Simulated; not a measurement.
# TaC: response to strain

TaC is deformed so: equal xx and yy strain of -2 %. What stress and forces result, by LAPW, PAW and all-electron datasets made for the crystal?

Computed with an electronic-structure code (DFT PBE, scalar-relativistic, unless a step's input says otherwise).

### Step 1. Starting point

Symmetry: Fm-3m, No. 225, cubic system. Conventional cell: a = 4.454 Å, b = 4.454 Å, c = 4.454 Å, α = 90.00°, β = 90.00°, γ = 90.00°. Ta (site symmetry m-3m) is surrounded by 6 C at 2.23 Å. C (site symmetry m-3m) is surrounded by 6 Ta at 2.23 Å.

Structure file:

```
Ta C
1.0
     0.00000    2.22700    2.22700
     2.22700    0.00000    2.22700
     2.22700    2.22700    0.00000
Ta C
1 1
Cartesian
  0.0000 0.0000 0.0000
  2.2270 2.2270 2.2270
```

Atoms are numbered in the order of the input: Ta1, C2.

### Step 2. The deformed structure

Space group Fm-3m before, I4/mmm after.

### Step 3. LAPW, all electrons

input.yaml reads:

```yaml
crystal:
  lattice:
    - [0.0, 2.18246, 2.227]
    - [2.18246, 0.0, 2.227]
    - [2.18246, 2.18246, 0.0]
  atoms:
    - { symbol: Ta, position: [0.0, 0.0, 0.0] }
    - { symbol: C, position: [0.5, 0.5, 0.5] }
kpoints:
  mp_grid: { grid: [13, 13, 13] }
  band_path:
    path:
      - [0.0, 0.0, 0.0]
      - [0.0, 0.5, 0.5]
      - [0.25, 0.75, 0.5]
      - [0.0, 0.5, 0.0]
      - [0.0, 0.0, 0.0]
      - [0.5, 0.5, 0.0]
      - [0.37005, 0.62995, 0.0]
      - [-0.37005, 0.37005, 0.0]
      - [0.0, 0.0, 0.0]
    npoints: 5
scf:
  occupations: { method: fermi_dirac, width: 0.08 }
hamiltonian:
  xc: pbe
  pseudopotentials: { kind: all_electron, lapw: { basis_error: 0.00025 } }
output:
  forces: true
  stress: true
  eigenvalues: true
```

Run with:

```sh
> dft run input.yaml --threads 1 --pin off --max-ram 3072MiB --backend cpu --events-out ev --progress --plain --runs-dir out
```

What it wrote, shortened:

```text
LAPW: plane waves up to 10.269 Å⁻¹, error target 2.5e-4 eV per atom; small_component_spin mean_spin; C in spheres of 0.897 Å, 6 of its electrons in bands, Dirac shells []; Ta in spheres of 1.285 Å, 45 of its electrons in bands, Dirac shells []
[...]
Pseudopotentials: kind: all_electron
Pseudopotential: Ta, LAPW, valence charge 45, Koelling and Harmon's equation, gaussian nucleus
Pseudopotential: C, LAPW, valence charge 6, Koelling and Harmon's equation, gaussian nucleus
Functional definition: PBE
[...]
Crystal: 2 atoms, lattice volume = 21.215 Å³
Basis set: ecut = 401.7736622918794 eV, 371 PW (Γ), exchange–correlation at level 2
Bands: 31, of which v1, the nominal top of the filled ones, is band 26 counted from 1 (25 counted from 0)
Symmetry: 16 space group operations
Space group: I4/mmm (ITA 139), of the structure as read, at distance tolerance 2.8e-5 Å
k-points: 196 of 2197
[...]
SCF iter   1: F=—  HF=-425609.165196 eV  |F-HF|=—  |Δ(HF+E_count)|=         —  Δρ=1.45e-1  dr2=5.62e0  ethr=1.10e-2  ⟨swp⟩=2.0  Hψ=37197  notcnv=0
[...]
the basis was enlarged: its passes take 955.9 KiB over the memory plan, 1 of 1 planned eigensolver slots
[...]
SCF iter  10: F=-425607.081159 eV  HF=-425607.081159 eV  |F-HF|=5.01e-8  |Δ(HF+E_count)|=   2.49e-8  Δρ=1.13e-5  dr2=3.13e-8  ethr=3.67e-10  ⟨swp⟩=3.0  Hψ=18541  notcnv=0
[...]
NSCF: frozen V_eff on 41 k-points
SCF converged after 10 iterations
Free energy (F): -425607.081159 eV
[...]
E sigma→0 (E₀):  -425607.076007 eV
Entropy (-TS):   -0.010304 eV (-5.152 meV/atom)
Fermi energy:    26.271195 eV
[...]
--- Forces (eV/Å), atoms counted from 1 ---
  atom   1  Ta     0.00000000     0.00000000    -0.00000000
  atom   2  C      0.00000000     0.00000000    -0.00000000
[...]
--- Stress (GPa, compression-positive) ---
       25.368022       0.000000       0.000000
        0.000000      25.368022       0.000000
        0.000000       0.000000       9.474847
  P = ⅓ Tr σ = 20.0703 GPa (200.703 kbar)
--- Band table (eV; the first three rows and the last of 196) ---
[...]
```

Run time: 52 s. Hardware: 1 thread of Intel Xeon Platinum 8488C (Sapphire Rapids), shared host; peak memory 0.83 GiB.

Result: pressure 20.07 GPa; no gap.

### Step 4. Frozen-core PAW

input.yaml reads:

```yaml
crystal:
  lattice:
    - [0.0, 2.18246, 2.227]
    - [2.18246, 0.0, 2.227]
    - [2.18246, 2.18246, 0.0]
  atoms:
    - { symbol: Ta, position: [0.0, 0.0, 0.0] }
    - { symbol: C, position: [0.5, 0.5, 0.5] }
kpoints:
  mp_grid: { grid: [13, 13, 13] }
scf:
  occupations: { method: fermi_dirac, width: 0.08 }
hamiltonian:
  xc: pbe
  pseudopotentials: { kind: paw }
output:
  forces: true
  stress: true
  eigenvalues: true
  efg: { contact_densities: true }
  write_density: true
  write_potential: true
  elf: true
  volumetric_format: npy
```

Run with:

```sh
> dft run input.yaml --threads 1 --pin off --max-ram 3072MiB --backend cpu --events-out ev --progress --plain --runs-dir out
```

What it wrote, shortened:

```text
Ta: output.efg is read without spin–orbit coupling, which moves field gradients at and beside such atoms by some per cent and up to a factor of two; PAW files take it under magnetization.noncollinear and magnetization.spin_orbit
[...]
Pseudopotentials: kind: paw
Pseudopotential: Ta, paw, valence charge 13, recommended cutoff 420 eV (normal)
Pseudopotential: C, paw, valence charge 4, recommended cutoff 420 eV (normal)
[... 1 set-up line as earlier in the session ...]
[...]
Crystal: 2 atoms, lattice volume = 21.215 Å³
Basis set: ecut = 420 eV, 411 PW (Γ), exchange–correlation on 48×48×48 points (8 copies of the dense FFT grid, shifted against one another)
Bands: 13, of which v1, the nominal top of the filled ones, is band 9 counted from 1 (8 counted from 0)
[... 2 set-up lines as earlier in the session ...]
k-points: 196 of 2197
[...]
--- Forces (eV/Å), atoms counted from 1 ---
  atom   1  Ta    -0.00000000    -0.00000000     0.00000000
  atom   2  C      0.00000000     0.00000000    -0.00000000
[...]
--- Stress (GPa, compression-positive) ---
       25.637051       0.000000       0.000000
        0.000000      25.637051       0.000000
        0.000000       0.000000       9.614429
  P = ⅓ Tr σ = 20.2962 GPa (202.962 kbar)
--- PAW observables at the nuclei: V_zz in 10²¹ V/m², potentials from the cell's mean, atoms counted from 1 ---
  atom   1  Ta V_zz =   +10.336878   η = 0.0000   by run symmetry: allowed
            electrostatic potential = -14501.807144 V   contact ρ = 8154453.445911 e/Å³
  atom   2  C  V_zz =    +0.352408   η = 0.0000   by run symmetry: allowed
            electrostatic potential = -432.126631 V   contact ρ = 868.506878 e/Å³
--- Band table (eV; the first three rows and the last of 196) ---
  k-point 0: bands = ["-47.7009", "-13.9772", "-13.9598", "-13.9598", "5.8439", "19.3582", "19.6080", "19.6080", "20.3288", "20.4542", "20.4542", "21.4768", "21.7839"]
[...]
```

It took 9.2 s on 1 thread of Intel Xeon Platinum 8488C (Sapphire Rapids), shared host; peak memory 0.44 GiB.

Result: pressure 20.30 GPa; no gap; Vzz Ta1 10.34 (η = 0.00), C2 0.35 (η = 0.00) (10²¹ V/m²).

The fields are shown in the conventional cell of this run's space group, carried over from its grid by interpolation.

Density in a lattice plane of the grid's cell (edges 3.09 and 4.45 Å, at 0.000 of the third edge), which holds Ta and C.

Ten even steps from '0' (0.16 e/Å³) to '9' (4.57 e/Å³):
```
8996310000013699
9974100000001479
6542000000000245
2210000000000012
1000000000000000
1100000000000001
2111000000000111
3221000000000122
3332100000001233
3332100000001233
3332100000001233
3221000000000122
2111000000000111
1100000000000001
1000000000000000
2210000000000012
6542000000000245
9974100000001479
8996310000013699
6897310000013798
```
Columns run along the first of these edges and rows up along the second, over one cell in 16 and 20 even steps from the bottom left corner. Atoms in the plane (fractional): Ta at (0.00, 0.00), C at (0.00, 0.50).

ELF in the same plane.

Ten even steps from '0' (0.00) to '9' (0.78):
```
2489721232127984
7898521232125898
8875211222112578
4432112222211234
3333332222233333
7776543222345677
9999864323468999
7799975333579997
1379986434689973
0169986434689961
1379986434689973
7799975333579997
9999864323468999
7776543222345677
3333332222233333
4432112222211234
8875211222112578
7898521232125898
2489721232127984
0179731232137971
```
Columns run along the first of these edges and rows up along the second, over one cell in 16 and 20 even steps from the bottom left corner. Atoms in the plane (fractional): Ta at (0.00, 0.00), C at (0.00, 0.50).

Both are smooth fields of the valence electrons: close to the nuclei they are not physical.

Maxima of ELF outside the ion cores: 0.78 in the shell around C, 0.7 Å from C.

### Step 5. Datasets made for this crystal

input.yaml: that of step 4 with these lines changed.

```diff
@@ -14,3 +14,3 @@
   xc: pbe
-  pseudopotentials: { kind: paw }
+  pseudopotentials: { kind: all_electron, datasets: crystal }
 output:
@@ -20,5 +20 @@
   efg: { contact_densities: true }
-  write_density: true
-  write_potential: true
-  elf: true
-  volumetric_format: npy
```

Run with:

```sh
> dft run input.yaml --threads 1 --pin off --max-ram 3072MiB --backend cpu --events-out ev --progress --plain --runs-dir out
```

What it wrote, shortened:

```text
[...]
band count auto-derived: 22 (N_el = 31.0; filled up to band 16; 20 by the electrons, moments and atoms)
Ta: output.efg is read without spin–orbit coupling, which moves field gradients at and beside such atoms by some per cent and up to a factor of two; PAW files take it under magnetization.noncollinear and magnetization.spin_orbit
[...]
[... 1 set-up line as earlier in the session ...]
Pseudopotential: Ta, paw, valence charge 27, recommended cutoff 480 eV (normal), Koelling and Harmon's equation, gaussian nucleus
Pseudopotential: C, paw, valence charge 4, recommended cutoff 480 eV (normal), Koelling and Harmon's equation, gaussian nucleus
[... 1 set-up line as earlier in the session ...]
[...]
Crystal: 2 atoms, lattice volume = 21.215 Å³
Basis set: ecut = 480 eV, 531 PW (Γ), exchange–correlation on 48×48×48 points (8 copies of the dense FFT grid, shifted against one another)
[...]
  atom   1  Ta    -0.00000000     0.00000000     0.00000000
  atom   2  C      0.00000000     0.00000000    -0.00000000
[...]
--- Stress (GPa, compression-positive) ---
       25.370975       0.000000       0.000000
        0.000000      25.370975       0.000000
        0.000000       0.000000       9.478470
  P = ⅓ Tr σ = 20.0735 GPa (200.735 kbar)
--- PAW observables at the nuclei: V_zz in 10²¹ V/m², potentials from the cell's mean, atoms counted from 1 ---
  atom   1  Ta V_zz =    +9.798091   η = 0.0000   by run symmetry: allowed
            electrostatic potential = -14501.528536 V   contact ρ = 8150593.179764 e/Å³
  atom   2  C  V_zz =    +0.356754   η = 0.0000   by run symmetry: allowed
            electrostatic potential = -432.116476 V   contact ρ = 868.655858 e/Å³
--- Band table (eV; the first three rows and the last of 196) ---
  k-point 0: bands = ["-42.4049", "-8.6759", "-8.6596", "-8.6596", "5.8335", "5.8399", "5.8426", "5.8426", "5.8949", "5.8966", "5.8966", "11.1650", "24.6787", "24.9287", "24.9287", "25.6591", "25.7851", "25.7851", "26.7933", "27.0991"]
[...]
```

Wall time 26 s (1 thread of Intel Xeon Platinum 8488C (Sapphire Rapids), shared host); peak memory 0.79 GiB.

Result: pressure 20.07 GPa; no gap; Vzz Ta1 9.80 (η = 0.00), C2 0.36 (η = 0.00) (10²¹ V/m²).

### Step 6. Side by side

Stress (GPa, compression positive):

```
          method     xx     yy    zz    yz    xz    xy
            LAPW  25.37  25.37  9.47  0.00  0.00  0.00
             PAW  25.64  25.64  9.61  0.00  0.00  0.00
crystal datasets  25.37  25.37  9.48  0.00  0.00  0.00
```

```
          method  pressure (GPa)  Vzz Ta1 (10²¹ V/m²)  Vzz C2 (10²¹ V/m²)  SCF cycles, all passes
            LAPW           20.07                    –                   –                      10
             PAW           20.30                10.34                0.35                       6
crystal datasets           20.07                 9.80                0.36                      10
```

### Step 7. What came out

| quantity | value |
| --- | --- |
| pressure | LAPW 20.07, PAW 20.30, crystal datasets 20.07 GPa |
| largest shear or deviatoric stress (LAPW) | 10.60 GPa |

**Reading.** The largest part of the stress beyond the pressure is 10.60 GPa in size, in the zz component; the atoms are carried along and not relaxed. No run of the undeformed cell stands beside it, so the pressure holds what the given cell had before the change. PAW: stress within 0.27 GPa of LAPW. Crystal datasets: stress within 0.01 GPa of LAPW. Spin-orbit coupling is left out, though the cell holds Ta; in elements this heavy it can shift bands and gaps by tenths of an eV.
